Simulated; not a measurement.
## Settings and field gradients in Li3PO4

Cell: a structure deposited in the COD.

Space group Pmn2_1 (No. 31); a = 6.1150, b = 5.2394, c = 4.8554 Å.

| site | Wyckoff | site symmetry | x | y | z |
| --- | --- | --- | --- | --- | --- |
| Li1 | 4b | 1 | 0.2481 | 0.3277 | 0.9860 |
| Li5 | 2a | m.. | 0.5000 | 0.8428 | 0.9893 |
| P | 2a | m.. | 0.0000 | 0.8243 | 0.0000 |
| O9 | 4b | 1 | 0.2078 | 0.6868 | 0.8961 |
| O13 | 2a | m.. | 0.0000 | 0.1052 | 0.9004 |
| O15 | 2a | m.. | 0.5000 | 0.1814 | 0.8172 |

One atom of each set is listed.

Reference run. The numbers come from a DFT calculation (PBE, plane waves and PAW, scalar-relativistic, 420 eV cutoff, Γ-centred 4×4×5 k-points, Fermi–Dirac smearing 0.02 eV).

It gives V_zz (10²¹ V/m²) O13 8.61 (η 0.12), P 0.14 (η 0.97), among others. Each of these runs changes the input as listed (caps on SCF iterations aside):

A. total_charge: not typed → -1; scf.lower_state_search: not typed → light
B. hamiltonian.xc: pbe → revpbe

**Question.** How does each run end, and how far do the gradients move?

**Answer.** 

| run | O13 V_zz (η) | P V_zz (η) | largest change of a gradient tensor, all atoms | note |
| --- | --- | --- | --- | --- |
| A | 8.24 (0.12) | 0.24 (0.62) | 0.40 | converged; cell charge -1 on a uniform background; no gap left; odd number of electrons without spin polarisation |
| B | 8.67 (0.12) | 0.14 (0.94) | 0.06 | converged |

Run A moves them most, on O9 (V_zz from 8.40 to 8.06).

In run A the shift comes from total_charge: the other keys steer the path to self-consistency or leave the density as it is.

On the reference run: The largest force is 0.8 eV/Å, so the atoms aren't at the calculated equilibrium and relaxing them would move these values. With these PAW files V_zz is typically within 2 to 3 % of all-electron values, but misses above 10 % occur on Li.

Cost: 3 timed runs behind this (inputs of 16 atoms) needed 37 to 43 s of wall time each, on one thread of Arm Neoverse V1. Launch command: `dft run input.yaml --threads 1 --pin off --max-ram 2560MiB --backend cpu --events-out ev --progress --plain --runs-dir out`. The hosts were shared with other jobs. The program was a development build.
